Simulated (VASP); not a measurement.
Here is a VASP 6.6.1 calculation.

The input POSCAR:

```
MgF2
1.0
    2.9836117239      0.0000000000      0.0000000000
    0.0000000000      1.3751906258      3.6199017176
    0.0000000000     -1.3751906258      3.6199017176
Mg F
1 2
Direct
    0.5000000000      0.0271894923      0.0271894923
    0.0000000000      0.5782578598      0.5782578598
    0.5000000000      0.2695521479      0.2695521479
```

INCAR.step1

```
SYSTEM = MgF2
ALGO = Normal ; EDIFF = 1E-4
ENCUT = 520 ; GGA = PE
ISMEAR = 0 ; LASPH = .True.
LCHARG = .False. ; LREAL = .False.
LWAVE = .True. ; NBANDS = 15
NELM = 60 ; PREC = Accurate
SIGMA = 0.02
```

Contents of INCAR.step2:

```
SYSTEM = MgF2
ALGO = Normal ; EDIFF = 1E-6
ENCUT = 520 ; ISIF = 2
ISMEAR = 0 ; ISTART = 1
LASPH = .True. ; LCHARG = .True.
LELF = .True. ; LMIXTAU = .True.
LREAL = .False. ; LVHAR = .True.
LWAVE = .False. ; METAGGA = R2SCAN
NBANDS = 15 ; NELM = 60
PREC = Accurate ; SIGMA = 0.02
```

The input KPOINTS:

```
k-points
0
Gamma
  8 8 8
  0 0 0
```

Potentials or basis: VASP PAW PBE potentials, release 64 (Mg, F).

Command:

```console
$ cat potpaw_PBE.64/Mg/POTCAR potpaw_PBE.64/F/POTCAR > POTCAR
$ cp INCAR.step1 INCAR
$ mpirun -np 1 vasp_std > vasp.out
$ cp INCAR.step2 INCAR
$ mpirun -np 1 vasp_std > vasp.out
```

Problem. Estimate the band gap on the k mesh.

Solution. 6.73 eV, indirect (least direct gap 6.73 eV).

Problem. Predict the largest force.

Solution. 4.276 eV/Å.

Forces on the atoms (eV/Å):
```
Mg   0.000  0.000 -2.322
F    0.000  0.000 -1.954
F    0.000  0.000  4.276
```

Caveat: the PAW data sets were made with another functional, which shifts forces and pressure a little. A k mesh can miss the band edges.

Timing: the r2SCAN single point behind this (3 atoms in its input) took 2 min of wall time on one MPI rank of Intel Xeon Platinum 8488C (Sapphire Rapids). The host was shared, so the time is rough.
